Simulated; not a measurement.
The system is SnAu (Yuanjiangite).

```xyz
4
Lattice="4.3140 0.0000 0.0000 -2.1570 3.7360 0.0000 0.0000 0.0000 5.5120" Properties=species:S:1:pos:R:3 pbc="T T T"
Au    0.0000    0.0000    2.7560
Au    0.0000    0.0000    0.0000
Sn    2.1570    1.2453    4.1340
Sn    0.0000    2.4907    1.3780
```

```yaml
Program: an electronic-structure code
Task: relaxation of cell and atoms
Functional: PBE
Potentials_or_basis: built-in PAW
Cutoff: "420 eV (not typed: the program's choice for these potentials)"
k_mesh: 7 × 7 × 5
Occupations: fermi-dirac, width 0.05 eV
Spin: no spin polarisation
```

At the start: volume 22.21 Å³/atom.

Problem. Where does the relaxation end?

Solution. It ends after 5 steps and the volume is 23.99 Å³/atom (+8.0 %); space group P6_3/mmc (No. 194, to 0.05 Å).

Step by step:
```csv
step,energy change (eV),largest force (eV/Å),volume (Å³)
1,0.0000,0.0000,88.84
2,-0.0858,0.0000,100.45
3,-0.1322,0.0000,96.49
4,-0.1334,0.0000,95.96
5,-0.1357,0.0000,95.96
```

Final structure:
```
Au Sn
1.0
     4.42245    0.00000    0.00000
    -2.21123    3.82996    0.00000
     0.00000    0.00000    5.66521
Au Sn
2 2
Direct
  0.00000 0.00000 0.50000
  0.00000 0.00000 0.00000
  0.66667 0.33333 0.75000
  0.33333 0.66667 0.25000
```

Caveat: the plane-wave basis is chosen anew once the cell has moved, so the energies of steps on either side of that aren't comparable.

The PBE cell relaxation behind this (4 atoms in its input) needed 7.9 s (wall time) on 2 threads of Intel Xeon Platinum 8488C (Sapphire Rapids), with a peak memory of 0.49 GiB. Command: `dft run input.yaml --threads 2 --pin off --max-ram 5632MiB --backend cpu --events-out ev --progress --plain --runs-dir out`. The host was shared, so the time is rough. The program was a development build.
